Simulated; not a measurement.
**PaCl5: gradients before and after relaxing the atoms**

Start: a structure deposited in the COD.

```cif
data_PaCl5
_symmetry_space_group_name_H-M 'C2/c'
_symmetry_Int_Tables_number 15
_cell_length_a 7.9700
_cell_length_b 11.3500
_cell_length_c 8.3600
_cell_angle_alpha 90.000
_cell_angle_beta 105.400
_cell_angle_gamma 90.000
loop_
_atom_site_label
_atom_site_type_symbol
_atom_site_symmetry_multiplicity
_atom_site_Wyckoff_symbol
_atom_site_fract_x
_atom_site_fract_y
_atom_site_fract_z
Pa Pa 4 e 0.5000 0.5717 0.2500
Cl3 Cl 4 e 0.5000 0.7885 0.2500
Cl5 Cl 8 f 0.3181 0.0637 0.3365
Cl9 Cl 8 f 0.4944 0.6290 0.5624
```

One atom of each set is listed; the run and its k-mesh use a cell of 12 atoms with edges of 6.93, 6.93, 8.36 Å.

Computed with an electronic-structure code: DFT, PBE, plane waves and PAW, scalar-relativistic, 420 eV cutoff, Γ-centred 5×5×4 k-points, Fermi–Dirac smearing 0.02 eV.

The largest force at the start is 0.66 eV/Å. Relaxing the ions at fixed cell moves them by 0.057 Å at most (atom 3, Cl) and 0.042 Å rms.

| site | moved (Å) | first shell before | first shell after | V_zz before (10²¹ V/m²) | η before |
| --- | --- | --- | --- | --- | --- |
| Pa | 0.016 | 7 Cl at 2.45–2.76 Å | 7 Cl at 2.48–2.78 Å | 25.0 | 0.51 |
| Cl3 | 0.057 | 1 Pa at 2.46 Å | 1 Pa at 2.50 Å | 2.13 | 0.03 |
| Cl5 | 0.049 | 1 Pa at 2.45 Å | 1 Pa at 2.48 Å | 2.22 | 0.60 |
| Cl9 | 0.034 | 2 Pa at 2.70–2.76 Å, angle 110° | 2 Pa at 2.72–2.78 Å, angle 110° | 5.99 | 0.46 |

**Question.** How do the gradients change?

**Answer.** 

```tsv
site	V_zz after	η after	change of V_zz
Pa	23.0	0.56	-2.02
Cl3	2.99	0.04	+0.86
Cl5	2.97	0.43	+0.75
Cl9	6.01	0.59	+0.02
```

The largest change of V_zz is on Pa, from 25.0 to 23.0. In per cent, |V_zz| changes by -8 on Pa, 0 to +40 on Cl (all sites that start above 0.5). Where |V_zz| stays above 0.1, η moves most on Cl5, from 0.60 to 0.43.

Spin–orbit coupling is left out, which shifts gradients on Pa by tens of per cent.

Cost: of two timed runs behind this (inputs of 12 atoms), the shorter took 69 s of wall time and the longer 2.4 min, on one thread of Arm Neoverse V2. Launch command: `dft run input.yaml --threads 1 --pin off --max-ram 3072MiB --backend cpu --events-out ev --progress --plain --runs-dir out`. The hosts were shared, so the times are rough. The program was a development build.
